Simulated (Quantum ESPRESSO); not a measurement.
Runs of Quantum ESPRESSO 7.5 on TiAu. It takes space group Pm-3m (No. 221, cubic). The conventional cell has a = 3.254 Å, b = 3.254 Å, c = 3.254 Å, α = 90.00°, β = 90.00°, γ = 90.00°. Au (site symmetry m-3m) has 8 Ti at 2.82 Å as nearest neighbours. Around Ti (site symmetry m-3m) lie 8 Au at 2.82 Å. Measurements of this composition are mostly on another form, of space group No. 51.

| level | ASE optimiser | dispersion computed by | rVV10 parameter b | gap on the mesh (eV) | pressure (GPa) | relaxed volume (Å³/atom) |
| --- | --- | --- | --- | --- | --- | --- |
| PBEsol | BFGS | - | - | none | 0.0 | 16.62 |
| PBEsol+D3(BJ) | LBFGS | - | - | none | 0.0 | (b) |
| PBEsol+D3 | FIRE | - | - | none | 0.0 | 16.35 |
| PBEsol+D4 | FIRE | dftd4 4.3.1 through ASE | - | none | -0.1 | 16.39 |
| PBEsol+rVV10 | FIRE | - | 6.3 | none | -0.2 | (a) |

Alike in all rows: task relaxation of cell and atoms; potentials or basis GBRV 1.5 PBEsol; no spin polarisation; cell relaxed; k mesh 8 × 8 × 8; cutoff (eV) 612; smearing fermi-dirac 0.05 eV.

Estimate the missing entries.

(a) 16.21; (b) 16.16.

Caveats: pairwise dispersion overbinds metals, which lowers pressure and volume (some runs); rVV10's parameter b was fitted to another functional (some runs).

A k mesh can miss the band edges, and the runs leave out spin-orbit coupling on Au.

A gap of «none» marks a metal or a gap under the smearing width.

Time and hardware: 5 timed runs behind this (inputs of 2 atoms) took 2 to 9.2 min of wall time each (median 4.7 min), on 2 MPI ranks of Intel Xeon at 2.5 GHz (Skylake/Cascade Lake). Of these: PBEsol cell relaxation, 2 min; PBEsol+D3(BJ) cell relaxation, 2 min; PBEsol+D4 cell relaxation, 4.7 min; PBEsol+D3 cell relaxation, 4.8 min. Each time covers all that its run computed. The hosts were shared, so the times are rough.
